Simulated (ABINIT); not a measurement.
# Ti2Sn (P6_3/mmc) in ABINIT: single point with PBE

Aim: the single point of Ti2Sn with PBE.

Program: ABINIT 10.8.3 (patched build). These are calculated values, not measurements. Logs are shortened: lines on timing, memory, paths and dates and some standing lists are left out, and cuts for length are marked. The log counts tension as positive stress, the text compression.

### 1 The undisturbed crystal

It takes space group P6_3/mmc (No. 194, hexagonal). Conventional cell: a = 4.653 Å, b = 4.653 Å, c = 5.700 Å, α = 90.00°, β = 90.00°, γ = 120.00°. Sn (site symmetry -6m2) has 11 Ti at 2.69 to 3.04 Å as nearest neighbours. Around Ti (site symmetry -3m) lie 8 Ti at 2.85 to 3.04 Å and 6 Sn at 3.04 Å. Around Ti (site symmetry -6m2) lie 5 Sn at 2.69 to 2.85 Å and 6 Ti at 3.04 Å.

### 2 Single point, PBE (atoms moved at random, drawn with an rms of 0.05 Å)

run.abi

```
# Pseudopotentials
pp_dirpath "./"
pseudos "Sn.GGA_PBE-JTH.xml, Ti.GGA_PBE-JTH.xml"

# Structure
acell 3*1.0 Angstrom
rprim
     4.6530000000     0.0000000000     0.0000000000
    -2.3265000000     4.0296162038     0.0000000000
     0.0000000000     0.0000000000     5.7000000000
ntypat 2
znucl 50 22
natom 6
typat 1 1 2 2 2 2
xred
     0.6803630000     0.3415090000     0.7461680000
     0.3245840000     0.6545310000     0.2485210000
    -0.0014720000    -0.0064980000     0.5005650000
    -0.0014940000    -0.0106360000     0.0002440000
     0.6668340000     0.3286950000     0.2542350000
     0.3383780000     0.6707810000     0.7516050000
chkprim 0
chksymtnons 0
tolsym 1.0e-6

# Plane-wave basis
ecut 22.0
pawecutdg 44.0
pawxcdev 0

# k points
kptopt 1
ngkpt 7 7 5
nshiftk 1
shiftk 0.0 0.0 0.0

# Exchange and correlation
ixc 11

# Bands and occupations
nband 46
occopt 3
tsmear 0.00183747

# SCF cycle
nstep 100
tolvrs 1.0e-9

# Output
iomode 3
prtwf 0
prtden 0
prteig 0
prtebands 0
```

Potentials or basis: JTH PAW PBE v2.0.

On the command line:

```bash
mpirun --bind-to none -np 4 abinit run.abi > log 2>&1
```

run.abo:

```text
.Version 10.8.3 of ABINIT
 Symmetries : space group P1 (#  1); Bravais aP (primitive triclinic)
================================================================================
 Values of the parameters that define the memory need of the present run
     intxc =       0    ionmov =       0      iscf =      17    lmnmax =      18
     lnmax =       6     mgfft =      48  mpssoang =       3    mqgrid =    3217
     natom =       6  nloc_mem =       2    nspden =       1   nspinor =       1
    nsppol =       1      nsym =       1    n1xccc =       1    ntypat =       2
    occopt =       3   xclevel =       2
       mpw =        3569          nfft =       76800          nkpt =         123
Pmy_natom=         2
 PAW method is used; the additional fine FFT grid is defined by:
   mgfftf=        72    nfftf =    209952
================================================================================
================================================================================

--------------------------------------------------------------------------------
------------- Echo of variables that govern the present computation ------------
--------------------------------------------------------------------------------
 -outvars: echo values of preprocessed input variables --------
            acell      1.8897261259E+00  1.8897261259E+00  1.8897261259E+00 Bohr
              amu      1.18710000E+02  4.78800000E+01
          chkprim           0
      chksymtnons           0
             ecut      2.20000000E+01 Hartree
                       outvar_i_n : Printing only first  50 k-points.
              ixc          11
                       outvar_i_n : Printing only first  50 k-points.
         kptrlatt        7    0    0      0    7    0      0    0    5
          kptrlen      5.38571946E+01
            natom           6
            nband          46
            ngfft          40      40      48
          ngfftdg          54      54      72
             nkpt         123
            nstep         100
             nsym           1
           ntypat           2
                       prtocc : prtvol=0, do not print more k-points.
           occopt           3
        pawecutdg      4.40000000E+01 Hartree
         pawxcdev           0
           prtden           0
        prtebands           0
           prteig           0
            prtwf           0
            rprim      4.6530000000E+00  0.0000000000E+00  0.0000000000E+00
                      -2.3265000000E+00  4.0296162038E+00  0.0000000000E+00
                       0.0000000000E+00  0.0000000000E+00  5.7000000000E+00
          spgroup           1
           tolsym      1.00000000E-06
           tolvrs      1.00000000E-09
           tsmear      1.83747000E-03 Hartree
            typat      1  1  2  2  2  2
           useylm           1
                       outvars : Printing only first  50 k-points.
           xangst      2.3712083505E+00  1.3761502001E+00  4.2531576000E+00
                      -1.2477019500E-02  2.6375087235E+00  1.4165697000E+00
                       8.2683810000E-03 -2.6184446092E-02  2.8532205000E+00
                       1.7793072000E-02 -4.2858997944E-02  1.3908000000E-03
                       2.3380696845E+00  1.3245146981E+00  1.4491395000E+00
                       1.3900837500E-02  2.7029899868E+00  4.2841485000E+00
            xcart      4.4809343699E+00  2.6005469864E+00  8.0373030343E+00
                      -2.3578149723E-02  4.9841691421E+00  2.6769287713E+00
                       1.5624975595E-02 -4.9481431873E-02  5.3918053218E+00
                       3.3624033019E-02 -8.0991768144E-02  2.6282310959E-03
                       4.4183113670E+00  2.5029700292E+00  2.7384767732E+00
                       2.6268775796E-02  5.1079107961E+00  8.0958673477E+00
             xred      6.8036300000E-01  3.4150900000E-01  7.4616800000E-01
                       3.2458400000E-01  6.5453100000E-01  2.4852100000E-01
                      -1.4720000000E-03 -6.4980000000E-03  5.0056500000E-01
                      -1.4940000000E-03 -1.0636000000E-02  2.4400000000E-04
                       6.6683400000E-01  3.2869500000E-01  2.5423500000E-01
                       3.3837800000E-01  6.7078100000E-01  7.5160500000E-01
            znucl       50.00000   22.00000

================================================================================

 chkinp: Checking input parameters for consistency.

================================================================================
== DATASET  1 ==================================================================

--- !DatasetInfo
iteration_state: {dtset: 1, }
dimensions: {natom: 6, nkpt: 123, mband: 46, nsppol: 1, nspinor: 1, nspden: 1, mpw: 3569, }
cutoff_energies: {ecut:  22.0, pawecutdg:  44.0, }
electrons: {nelect:   7.60000000E+01, charge:   0.00000000E+00, occopt:   3.00000000E+00, tsmear:   1.83747000E-03, }
meta: {optdriver: 0, ionmov: 0, optcell: 0, iscf: 17, paral_kgb: 0, }
...

 Exchange-correlation functional for the present dataset will be:
  GGA: Perdew-Burke-Ernzerhof functional - ixc=11
  J.P.Perdew, K.Burke, M.Ernzerhof, PRL 77, 3865 (1996)

 Real(R)+Recip(G) space primitive vectors, cartesian coordinates (Bohr,Bohr^-1):
 R(1)=  8.7928957  0.0000000  0.0000000  G(1)=  0.1137282  0.0656610  0.0000000
 R(2)= -4.3964478  7.6148710  0.0000000  G(2)=  0.0000000  0.1313220  0.0000000
 R(3)=  0.0000000  0.0000000 10.7714389  G(3)=  0.0000000  0.0000000  0.0928381
 Unit cell volume ucvol=  7.2122072E+02 bohr^3
[... 105 lines left out ...]
 ------------------------------------------------
 Atom  Sphere_radius  Integrated_density
    1        2.51086         12.21543784
    2        2.51086         12.21501023
    3        2.30803         10.15449765
    4        2.30803         10.14752148
    5        2.30803         10.22564282
    6        2.30803         10.22981117

================================================================================

 ----iterations are completed or convergence reached----

 Mean square residual over all n,k,spin=   66.641E-07; max=  14.900E-04
 reduced coordinates (array xred) for    6 atoms
       0.680363000000      0.341509000000      0.746168000000
       0.324584000000      0.654531000000      0.248521000000
      -0.001472000000     -0.006498000000      0.500565000000
      -0.001494000000     -0.010636000000      0.000244000000
       0.666834000000      0.328695000000      0.254235000000
       0.338378000000      0.670781000000      0.751605000000
 rms dE/dt=  3.7319E-02; max dE/dt=  6.6556E-02; dE/dt below (all hartree)
    1       0.066556080613      0.031747844681     -0.073351991498
    2      -0.057325645168     -0.020942216611     -0.020306915983
    3      -0.006834690621     -0.006806983365     -0.000832010060
    4       0.005344831786     -0.028787133813     -0.008858447282
    5       0.036741430955      0.014792374883      0.065635883949
    6      -0.044856115742      0.010350082907      0.032984055086

 cartesian coordinates (angstrom) at end:
    1      2.37120835050000     1.37615020014353     4.25315760000000
    2     -0.01247701950000     2.63750872348942     1.41656970000000
    3      0.00826838100000    -0.02618444609229     2.85322050000000
    4      0.01779307200000    -0.04285899794362     0.00139080000000
    5      2.33806968450000     1.32451469810804     1.44913950000000
    6      0.01390083750000     2.70298998680117     4.28414850000000

 cartesian forces (hartree/bohr) at end:
    1     -0.00757639286566    -0.00853567522516     0.00673668155398
    2      0.00651245004992     0.00651788561859     0.00181207715146
    3      0.00077020580214     0.00134633242647     0.00000406374944
    4     -0.00061494908565     0.00343308993129     0.00074922298799
    5     -0.00418562709315    -0.00435138969326    -0.00616668971415
    6      0.00509431319240     0.00158975694208    -0.00313535572872
 frms,max,avg= 4.6651438E-03 8.5356752E-03   7.091E-06 -3.653E-06  7.318E-05 h/b

 cartesian forces (eV/Angstrom) at end:
    1     -0.38959378542942    -0.43892206768207     0.34641409367008
    2      0.33488364613026     0.33516315430954     0.09318075361779
    3      0.03960557475537     0.06923119692630     0.00020896639795
    4     -0.03162195339819     0.17653658221889     0.03852659506962
    5     -0.21523359896077    -0.22375745457447    -0.31710393480156
    6      0.26196011690275     0.08174858880181    -0.16122647395387
 frms,max,avg= 2.3989134E-01 4.3892207E-01   3.646E-04 -1.879E-04  3.763E-03 e/A
 length scales=  1.889726125908  1.889726125908  1.889726125908 bohr
              =  1.000000000000  1.000000000000  1.000000000000 angstroms
 Fermi (or HOMO) energy (hartree) =   0.32344   Average Vxc (hartree)=  -0.41851
 Eigenvalues (hartree) for nkpt= 123  k points:
 kpt#   1, nband= 46, wtk=  0.00408, kpt=  0.0000  0.0000  0.0000 (reduced coord)
  -1.76671   -1.76625   -1.76130   -1.75961   -0.90094   -0.90004   -0.89683   -0.89623
  -0.89495   -0.89398   -0.89333   -0.88921   -0.88903   -0.88766   -0.88739   -0.87916
  -0.45498   -0.45493   -0.45357   -0.45318   -0.45234   -0.45229   -0.45212   -0.45210
  -0.45167   -0.45156   -0.04682    0.05900    0.16368    0.20357    0.20386    0.25139
   0.25660    0.27245    0.27849    0.27919    0.29089    0.29210    0.35491    0.35760
   0.37018    0.37721    0.39833    0.39860    0.39980    0.40070
      occupation numbers for kpt#   1
   2.00000    2.00000    2.00000    2.00000    2.00000    2.00000    2.00000    2.00000
   2.00000    2.00000    2.00000    2.00000    2.00000    2.00000    2.00000    2.00000
   2.00000    2.00000    2.00000    2.00000    2.00000    2.00000    2.00000    2.00000
   2.00000    2.00000    2.00000    2.00000    2.00000    2.00000    2.00000    2.00000
   2.00000    2.00000    2.00000    2.00000    2.00000    2.00000    0.00000    0.00000
   0.00000    0.00000    0.00000    0.00000    0.00000    0.00000
 prteigrs : prtvol=0 or 1, do not print more k-points.

--- !EnergyTerms
iteration_state     : {dtset: 1, }
comment             : Components of total free energy in Hartree
kinetic             :  5.48051925428108E+01
hartree             :  8.75961600863328E+01
xc                  : -2.68497392385465E+01
Ewald energy        : -2.81890667487051E+02
psp_core            :  1.61674242772261E+01
local_psp           : -2.54543251699682E+02
PAW spherical_terms :  3.06188195278798E+01
internal            : -3.74096061991030E+02
'-kT*entropy'       : -8.37189423433744E-04
total_energy        : -3.74096899180454E+02
total_energy_eV     : -1.01796952170231E+04
...

--- !EnergyTermsDC
iteration_state     : {dtset: 1, }
comment             : '"Double-counting" decomposition of free energy'
band_energy         : -3.95251600293357E+01
Ewald energy        : -2.81890667487051E+02
psp_core            :  1.61674242772261E+01
xc_dc               : -9.06499907582533E+01
PAW spherical_terms :  2.18023325042419E+01
internal            : -3.74096061493172E+02
'-kT*entropy'       : -8.37189423433744E-04
total_energy_dc     : -3.74096898682596E+02
total_energy_dc_eV  : -1.01796952034757E+04
...

--- !EnergyTermsWithPAWCore
iteration_state     : {dtset: 1, }
comment             : 'Components of total free energy, including PAW core contributions'
Total energy        : -1.57699865850650E+04
Total energy DC     : -1.57699865845671E+04
Total energy (eV)   : -4.29123196060142E+05
Total energy DC (eV): -4.29123196046594E+05
...

 Cartesian components of stress tensor (hartree/bohr^3)
  sigma(1 1)= -2.54581114E-04  sigma(3 2)= -1.37708390E-07
  sigma(2 2)= -2.25918451E-04  sigma(3 1)= -2.19364186E-07
  sigma(3 3)=  6.39244572E-06  sigma(2 1)= -2.42622200E-05

-Cartesian components of stress tensor (GPa)         [Pressure=  4.6496E+00 GPa]
- sigma(1 1)= -7.49003497E+00  sigma(3 2)= -4.05152070E-03
- sigma(2 2)= -6.64675031E+00  sigma(3 1)= -6.45391716E-03
- sigma(3 3)=  1.88072246E-01  sigma(2 1)= -7.13819157E-01

== END DATASET(S) ==============================================================
================================================================================

 -outvars: echo values of variables after computation  --------
            acell      1.8897261259E+00  1.8897261259E+00  1.8897261259E+00 Bohr
           etotal     -3.7409689868E+02
            fcart     -7.5763928657E-03 -8.5356752252E-03  6.7366815540E-03
                       6.5124500499E-03  6.5178856186E-03  1.8120771515E-03
                       7.7020580214E-04  1.3463324265E-03  4.0637494380E-06
                      -6.1494908565E-04  3.4330899313E-03  7.4922298799E-04
                      -4.1856270932E-03 -4.3513896933E-03 -6.1666897141E-03
                       5.0943131924E-03  1.5897569421E-03 -3.1353557287E-03
            rprim      4.6530000000E+00  0.0000000000E+00  0.0000000000E+00
                      -2.3265000000E+00  4.0296162038E+00  0.0000000000E+00
                       0.0000000000E+00  0.0000000000E+00  5.7000000000E+00
           strten     -2.5458111419E-04 -2.2591845104E-04  6.3924457200E-06
                      -1.3770838974E-07 -2.1936418556E-07 -2.4262219987E-05
           xangst      2.3712083505E+00  1.3761502001E+00  4.2531576000E+00
                      -1.2477019500E-02  2.6375087235E+00  1.4165697000E+00
                       8.2683810000E-03 -2.6184446092E-02  2.8532205000E+00
                       1.7793072000E-02 -4.2858997944E-02  1.3908000000E-03
                       2.3380696845E+00  1.3245146981E+00  1.4491395000E+00
                       1.3900837500E-02  2.7029899868E+00  4.2841485000E+00
             xred      6.8036300000E-01  3.4150900000E-01  7.4616800000E-01
                       3.2458400000E-01  6.5453100000E-01  2.4852100000E-01
                      -1.4720000000E-03 -6.4980000000E-03  5.0056500000E-01
                      -1.4940000000E-03 -1.0636000000E-02  2.4400000000E-04
                       6.6683400000E-01  3.2869500000E-01  2.5423500000E-01
                       3.3837800000E-01  6.7078100000E-01  7.5160500000E-01
 Calculation completed.
```

Wall time 5.5 min (4 MPI ranks of Arm Neoverse V2, shared host); peak memory 0.96 GiB.

What came out:

```yaml
Free_energy: -10179.6952 eV
Pressure: 4.6 GPa
Largest_force: 0.681 eV/Å
Valence_electrons_inside_the_program's_atomic_spheres: Sn 12.22, 12.21; Ti 10.15, 10.23
```

Forces in eV/Å, atoms in the order of the input:
```
Sn  -0.390 -0.439  0.346
Sn   0.335  0.335  0.093
Ti   0.040  0.069  0.000
Ti  -0.032  0.177  0.039
Ti  -0.215 -0.224 -0.317
Ti   0.262  0.082 -0.161
```

Stress tensor (GPa, compression positive):
```
 7.49  0.71  0.01
 0.71  6.65  0.00
 0.01  0.00 -0.19
```

Levels at points of the mesh, in eV from the Fermi level:
```tsv
k point	band 36	band 37	band 38	band 39	band 40	band 41
(0.00, 0.00, 0.00)	-1.20	-0.89	-0.85	0.86	0.93	1.27
```
